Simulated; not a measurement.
Runs of the program on Ga2O3. The typed cell holds 10 atoms: a = 5.194 Å, b = 5.408 Å, c = 5.506 Å, α = 56.08°, β = 53.68°, γ = 54.68°.

```tsv
task	level	cell	cutoff (eV)	points for each segment of the path	gap on the mesh (eV)	pressure (GPa)	relaxed volume (Å³/atom)	largest force (eV/Å)
band structure	LDA	as given	420	10	2.60	-2.8	-	0.90
projected density of states	r2SCAN	cell sheared at random, sigma 0.03, atoms nudged by 0.01 Å	500	-	3.35	2.8	-	0.98
relaxation of cell and atoms	PBEsol	relaxed	420	-	(b)	0.0	9.71	-
relaxation of cell and atoms	BLYP+D3(BJ)	relaxed	420	-	2.56	0.0	9.97	-
relaxation of cell and atoms	r2SCAN+D3(BJ)	relaxed	500	-	3.64	0.0	9.57	-
projected density of states	PBEsol	cell sheared at random, sigma 0.03, atoms nudged by 0.01 Å	420	-	2.59	4.3	-	(a)
```

Alike in all rows: potentials or basis built-in PAW; no spin polarisation; k mesh 7 × 7 × 6; smearing fermi-dirac 0.05 eV.

**Question.** Estimate the missing entries.

**Answer.** (a) 0.95; (b) 2.70.

Caveats: the PAW data sets come from PBE, with cores solved anew for the run's functional, which leaves a small shift of forces and pressure; odd divisions of the mesh miss points on the zone boundary, where band edges often lie, so the gap on the mesh can be too wide (some runs); the plane-wave basis is chosen anew once the cell has moved, so the energies of steps on either side of that aren't comparable (some runs); the density of states is complete only up to the lowest level of the last band computed (some runs); the potentials were made for another functional, which shifts forces and pressure (some runs).

A k mesh can miss the band edges, and the runs leave out spin-orbit coupling on Ga.

Not every run made on this cell is shown here.

Run times: 6 timed runs behind this (inputs of 10 atoms) needed 27 s to 3 min of wall time each (median 2.2 min), on 4 threads of various Arm Neoverse and Intel Xeon processors. For example: LDA band structure, 27 s; PBEsol cell relaxation, 2 min; BLYP+D3(BJ) cell relaxation, 2.3 min; r2SCAN+D3(BJ) cell relaxation, 3 min. This isn't a like-for-like benchmark. The hosts were shared, so the times are rough. The program was a development build.
